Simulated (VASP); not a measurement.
# CrO₂: magnetic anisotropy

CrO₂, sheet, 3 atoms in the cell. LDA, DFT+U, spin-orbit coupling, magnetic anisotropy; PAW potentials Cr_pv, O (LDA set).

Method: fixed density (force theorem); Directions run: 3; U: 4 eV on Cr d; LDAUTYPE: 2.

## Input

INCAR.step1:
```
SYSTEM = CrO2
PREC     = Accurate       ! precision mode
ENCUT    = 450            ! plane-wave cutoff, eV
EDIFF    = 1E-8           ! SCF threshold, eV
NELM     = 200            ! most SCF steps
ALGO     = Normal         ! electronic algorithm
ISMEAR   = 0              ! smearing method
SIGMA    = 0.05           ! smearing width, eV
LREAL    = .FALSE.        ! projectors in reciprocal space
LASPH    = .TRUE.         ! aspherical terms in the spheres
LMAXMIX  = 4              ! l up to which the mixer works
LORBIT   = 11             ! projections on sites
LWAVE    = .FALSE.        ! write WAVECAR
LCHARG   = .TRUE.         ! write CHGCAR
GGA      = CA             ! functional
VOSKOWN  = 1            
GGA_COMPAT= .FALSE.      
ISYM     = 2            
LDAU     = .TRUE.         ! DFT+U
LDAUTYPE = 2            
LDAUL    = 2 -1           ! shell
LDAUU    = 4 0            ! U, eV
LDAUJ    = 0 0          
LDAUPRINT= 1            
ISPIN    = 2              ! spin polarisation
MAGMOM   = 4 0 0          ! initial moments
NBANDS   = 21             ! bands
```

INCAR.step2, as INCAR.step1 but for:
```
- LCHARG = .TRUE.
- ISPIN = 2
- MAGMOM = 4 0 0
- NBANDS = 21
+ LCHARG = .FALSE.
+ LSORBIT = .TRUE.
+ LORBMOM = .TRUE.
+ MAGMOM = 0 0 4 0 0 0 0 0 0
+ SAXIS = 0 0 1
+ ICHARG = 11
+ NBANDS = 42
```

INCAR.step3, as INCAR.step2 but for:
```
- SAXIS = 0 0 1
+ SAXIS = -1 -0.5479 0
```

INCAR.step4 changes the same tag again: SAXIS = 0.5479 -1 0.

KPOINTS:
```
k-points
0
Gamma
  9 9 1
```

POSCAR:
```
CrO2
1.0
    2.9800511108      0.0000000000      0.0000000000
   -1.6040860797     -2.5114960625      0.0000000000
    0.0000000000      0.0000000000    -17.9246448606
Cr O
1 2
Direct
    0.0000000000      0.0000000000      0.5000000000
    0.3359030000      0.6640970000      0.5536871128
    0.6640970000      0.3359030000      0.4463128872
```

Commands (each step's output is kept before the next begins):
```
cat potpaw_LDA.64/Cr_pv/POTCAR potpaw_LDA.64/O/POTCAR > POTCAR
cp INCAR.step1 INCAR
mpirun -np 8 vasp_std > vasp.out
cp INCAR.step2 INCAR
mpirun -np 8 vasp_ncl > vasp.out
cp INCAR.step3 INCAR
mpirun -np 8 vasp_ncl > vasp.out
cp INCAR.step4 INCAR
mpirun -np 8 vasp_ncl > vasp.out
```

## Result

- Largest energy difference between the axes (meV per magnetic atom): 0.07
- Spin moment (muB per cell): 2.00

Energy by direction of the moments:

| Axis (Cartesian) | Energy (meV per magnetic atom) | Orbital moments (muB) |
|---|---|---|
| 0.00 0.00 1.00 | 0.000 | -0.017 0.001 0.001 |
| -1.00 -0.55 0.00 | -0.007 | -0.020 -0.001 -0.001 |
| 0.55 -1.00 0.00 | -0.068 | -0.026 0.000 0.000 |

DFT+U with 4 eV on Cr d.

Limits: The mesh and smearing weren't varied, so small differences aren't settled; the dipole interaction of the moments (shape anisotropy) isn't included; these are results with U (4 eV on Cr d).

VASP 6.6.1 took 84 s on 8 cores (Intel Xeon 6975P-C (Granite Rapids)), a shared host.
